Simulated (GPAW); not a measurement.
MnS:

```
Mn S
1.0
     0.00000    2.60450    2.60450
     2.60450    0.00000    2.60450
     2.60450    2.60450    0.00000
Mn S
1 1
Cartesian
  0.0000 0.0000 0.0000
  2.6045 2.6045 2.6045
```

```yaml
Program: GPAW 26.7.0
Task: relaxation of cell and atoms
Functional: PBE
Dispersion: D4
Potentials_or_basis: GPAW PAW data sets (gpaw-data 1.2.1)
Cutoff: 600 eV
Basis: pw
k_mesh: 9 × 9 × 9
Occupations: fermi-dirac, width 0.05 eV
Spin: collinear spin, ferromagnetic start
Starting_moments: "[4.0, 0.0] μB"
```

At the start: pressure -6.3 GPa; volume 17.67 Å³/atom.

Problem. How do energy, volume and symmetry change on relaxing?

Solution. Over 6 steps the energy falls by 46.8 meV/atom and the volume is 15.17 Å³/atom (-14.1 %); space group Fm-3m (No. 225, to 0.05 Å); moment 4.06 μB per cell.

The path:
| step | energy change (eV) | largest force (eV/Å) | pressure (GPa) | volume (Å³) |
| --- | --- | --- | --- | --- |
| 1 | 0.0000 | 0.0000 | -6.34 | 35.33 |
| 2 | -0.0192 | 0.0000 | -5.64 | 34.81 |
| 3 | -0.0892 | 0.0000 | -1.14 | 31.30 |
| 4 | -0.0930 | 0.0000 | -0.38 | 30.57 |
| 5 | -0.0937 | 0.0000 | 0.23 | 30.22 |
| 6 | -0.0936 | 0.0000 | -0.02 | 30.35 |

Final structure:
```xyz
2
Lattice="0.0000 2.4758 2.4758 2.4758 0.0000 2.4758 2.4758 2.4758 0.0000" Properties=species:S:1:pos:R:3 pbc="T T T"
Mn    0.0000    0.0000    0.0000
S     2.4758    2.4758    2.4758
```

Caveat: each step starts from the last one's moments, so a moment once lost doesn't come back; the real-space grid changes only in steps as the cell moves; the volume moved by -14 % from the deposited cell, more than functionals usually miss; a cell with one magnetic atom can't hold antiferromagnetic order, which such compounds often take; pairwise dispersion overbinds metals, which lowers pressure and volume.

Cost: the PBE+D4 cell relaxation behind this (2 atoms in its input) took 6.1 min of wall time on one thread of Arm Neoverse V1. The host was shared, so the time is rough.
